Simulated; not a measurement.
# C7H6O: geometry optimisation, by script

The task is a geometry optimisation, for C7H6O. SMILES: O=Cc1ccccc1.

Computed with the Python package of the program. Level of theory: PBE0/cc-pVDZ.

## Step 1: The system

Bond lengths: O1–C2 1.225 Å, C2–C3 1.477 Å, C3–C4 1.398 Å, C4–C5 1.396 Å, C5–C6 1.396 Å, C6–C7 1.396 Å, C3–C8 1.398 Å, C7–C8 1.395 Å, C2–H9 1.103 Å, C4–H10 1.087 Å, C5–H11 1.087 Å, C6–H12 1.088 Å, C7–H13 1.087 Å, C8–H14 1.088 Å. Angles (14 of 21 angles, heavy atoms first): O1–C2–C3 122.3°, C2–C3–C4 119.3°, C2–C3–C8 120.2°, C4–C3–C8 120.5°, C3–C4–C5 119.6°, C4–C5–C6 120.1°, C5–C6–C7 120.2°, C6–C7–C8 120.0°, C3–C8–C7 119.7°, O1–C2–H9 121.2°, C3–C2–H9 116.5°, C3–C4–H10 121.1°, C5–C4–H10 119.4°, C4–C5–H11 120.1°.

c7h6o.xyz, read by the script:

```xyz
14

O     2.81840   -1.46630   -0.13460
C     2.30830   -0.36000   -0.26000
C     0.85790   -0.13710   -0.09600
C     0.34080    1.15210   -0.25300
C    -1.02970    1.36810   -0.09900
C    -1.87560    0.30130    0.20970
C    -1.35590   -0.98450    0.36570
C     0.01290   -1.20660    0.21310
H     2.91740    0.52660   -0.50340
H     0.98880    1.99060   -0.49330
H    -1.44090    2.36760   -0.21930
H    -2.94310    0.47180    0.32920
H    -2.01650   -1.81400    0.60620
H     0.41720   -2.20940    0.33490
```

## Step 2: The script

run_opt.py reads:

```python
"""Geometry optimisation of C7H6O."""

import itertools

import dft as az
from ase.data import atomic_numbers, covalent_radii
import numpy as np


def main() -> None:
    molecule = az.Crystal.molecule_from_extxyz("c7h6o.xyz")

    base = (
        molecule.calculation()
        .basis(gaussian="cc-pVDZ")
        .functional("pbe0")
    )
    symbols = [site.symbol for site in molecule.cartesian_sites]
    start = np.array([site.position_ang for site in molecule.cartesian_sites], dtype=float)
    rep = base.relax(force_tolerance=0.005, max_steps=100).run().report
    end = np.array(rep["positions_ang"])

    print("reference energy %16.6f eV" % rep["reference_energy_ev"])
    print("total energy     %16.6f eV" % rep["free_energy_ev"])
    print("occupied orbitals outside the frozen core (up, down):", rep["n_occupied"], " frozen:", rep["n_frozen"], " virtual:", rep["n_virtual"])

    # pairs closer than 1.2 times the sum of covalent radii, before or after
    radius = [covalent_radii[atomic_numbers[s]] for s in symbols]
    span = lambda where, i, j: np.linalg.norm(where[i] - where[j])
    bonded = [(i, j) for i, j in itertools.combinations(range(len(symbols)), 2) if min(span(start, i, j), span(end, i, j)) < 1.2 * (radius[i] + radius[j])]
    print("pair        before    after (A)")
    for i, j in bonded:
        print(f"{symbols[i]}{i}-{symbols[j]}{j}".ljust(10), f"{span(start, i, j):8.4f} {span(end, i, j):8.4f}")
    with open("c7h6o_opt.xyz", "w") as handle:
        handle.write(f"{len(symbols)}\nrelaxed C7H6O\n")
        handle.writelines(f"{s:2s} {x:11.6f} {y:11.6f} {z:11.6f}\n" for s, (x, y, z) in zip(symbols, end))


if __name__ == "__main__":
    main()
```

## Step 3: The run

The run is started by

```
$ python run_opt.py
```

Q: Predict the main results. Wanted: total energy; dipole moment; moves of the relaxation; energy gained; last largest force component.

The runs gave:

```
                    quantity          value
                total energy  -9393.2524 eV
               dipole moment         3.10 D
     moves of the relaxation              5
               energy gained       0.029 eV
last largest force component    0.0017 eV/Å
```

**Reading.** The relaxed geometry gives a rotational constant A of 5238.6 MHz for the commonest isotopes; measured is 5234.4 MHz (“Automated, context-free assignment of asymmetric rotor microwave spectra”, 2018, arxiv:1812.06221), a miss of +0.1 %. Ground-state constants hold zero-point motion. After 5 moves the largest shift is 0.025 Å. Against the measured dipole moment of C7H6O, 3.14 D (NIST CCCBDB Release 22 (SRD 101), experimental dipoles), the calculated 3.10 D is off by -1.1 %. The end point is the stationary point reached from this start; no frequency run checks that it is a minimum, and the basis set is modest.

**Sources of the measured values.**

From “Automated, context-free assignment of asymmetric rotor microwave spectra”, 2018, arxiv:1812.06221, for the gas of C7H6O: rotational constant 5234.4 MHz.

NIST CCCBDB Release 22 (SRD 101), experimental dipoles reports, for the gas of C7H6O: dipole moment 3.14 D.

Run times: of two timed runs behind this (inputs of 14 atoms), the shorter took 77 s of wall time and the longer 78 s, on one thread of AMD EPYC 7R43 (Zen 3). The hosts were shared, and the program was a development build.
